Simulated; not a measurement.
## BPO4: a fit and a missing row

BPO4, I-4, a = 4.313 Å, c = 6.622 Å. The structure is a COD entry; whether it is the stable form wasn't checked. The program: LDA, PAW, 420 eV, Γ-centred 8×8×8 mesh on 6 atoms, Gaussian smearing 0.02 eV; no spin polarisation. Shape and atoms are relaxed at each volume; pressure is positive in compression.

```tsv
V (Å³/atom)	P (GPa)
9.033	8.56
9.341	5.90
9.648	3.64
9.956	1.73
10.264	-0.03
10.572	?
10.880	-2.90
11.291	-4.47
```

Problem. Take V0 = 10.264 Å³/atom, count pressures from its P0 = -0.03 GPa, fit the third-order Birch–Murnaghan form to the other rows, and predict the missing pressure.

Solution. With the Eulerian strain f = ½[(V0/V)^(2/3) − 1] and y = (P − P0)/[3f(1 + 2f)^(5/2)], the form is the line y = B0 + 1.5 B0 (B0′ − 4) f. Rows (f, y): 0.04445, 52.1; 0.03242, 52.1; 0.02106, 52.4; 0.01026, 54.3; -0.01906, 55.3; -0.03080, 56.3. Means f = 0.009722, y = 53.750; Σ(Δf)² = 0.004321, ΣΔfΔy = -0.2577; the slope is their ratio. y = 54.33 − 59.65 f GPa, so B0 = 54.3 GPa and B0′ = 4 + 2 × (-59.65)/(3 × 54.33) = 3.27. At V = 10.572, f = -0.00976, y = 54.91 and P = -1.56 GPa. The run gave -1.56 GPa, the same to the digits shown.

Cost: 8 runs of about 13 core-minutes in all, on Arm Neoverse V1 (shared hosts).